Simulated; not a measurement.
## Stress against strain in NbH2

```yaml
crystal:
  lattice:
    - [0.00000, 2.28150, 2.28150]
    - [2.28150, 0.00000, 2.28150]
    - [2.28150, 2.28150, 0.00000]
  atoms:
    - { symbol: Nb, position: [0.00000, 0.00000, 0.00000] }
    - { symbol: H, position: [0.25000, 0.25000, 0.25000] }
    - { symbol: H, position: [0.75000, 0.75000, 0.75000] }
```

Atom numbers follow the list: Nb1, H2, H3.

The conventional cell has a = 4.563 Å, b = 4.563 Å, c = 4.563 Å, α = 90.00°, β = 90.00°, γ = 90.00°. Nb (atom 1) has 8 H at 1.98 Å as nearest neighbours. Around H (atom 2) lie 4 Nb at 1.98 Å.

The cell comes from COD entry 9009022, which wasn't checked; take it as a given geometry.

Spin polarisation is left out, and whether a magnetic state lies lower isn't shown here.

Computed with DFT, LDA, all-electron LAPW, scalar-relativistic.

Settings: a Γ-centred 15×15×15 k mesh, Fermi–Dirac smearing of 0.03 eV, basis error target 1 meV/atom, no spin polarisation.

The strain is applied along the Cartesian axes of the cell as listed (the other components stay zero). Fractional coordinates are held (clamped ions).

σ is the change of stress from the unstrained cell, whose pressure is -8.19 GPa (positive in compression); in σ tension is positive, so slopes are stress–strain coefficients at that pressure. In a metal the k mesh adds noise.

Only quantities that a quadratic follows smoothly over the whole series are listed; rougher ones are left out.

| εzz | σzz (GPa) | σxx (GPa) |
| --- | --- | --- |
| -0.0200 | -5.42 | -2.52 |
| -0.0100 | -2.66 | -1.22 |
| 0.0000 | 0.00 | 0.00 |
| 0.0200 | 4.98 | 2.23 |

(1) Fit the series and read off the stiffness at zero strain.

(2) One run, at εzz = 0.0100, is withheld. Predict its row.

Answers

(1) Least-squares fits y = p0 + p1 x + p2 x² to the rows give σzz (GPa): p1 = 260, p2 = -550; σxx (GPa): p1 = 119, p2 = -370. So C11 = 260 GPa and C12 = 119 GPa, which gives B = (C11 + 2 C12)/3 = 166 GPa.

(2) The fits give 2.54, 1.15; the run gave 2.55, 1.14.

Cost: 5 timed runs behind this (inputs of 3 atoms) took 23 to 30 s of wall time each (median 29 s), on one thread of Arm Neoverse V1 or Intel Xeon Platinum 8488C (Sapphire Rapids). Launch command: `dft run input.yaml --threads 1 --pin off --max-ram 4096MiB --backend cpu --events-out ev --progress --plain --runs-dir out`. The hosts were shared with other jobs. The program was a development build.
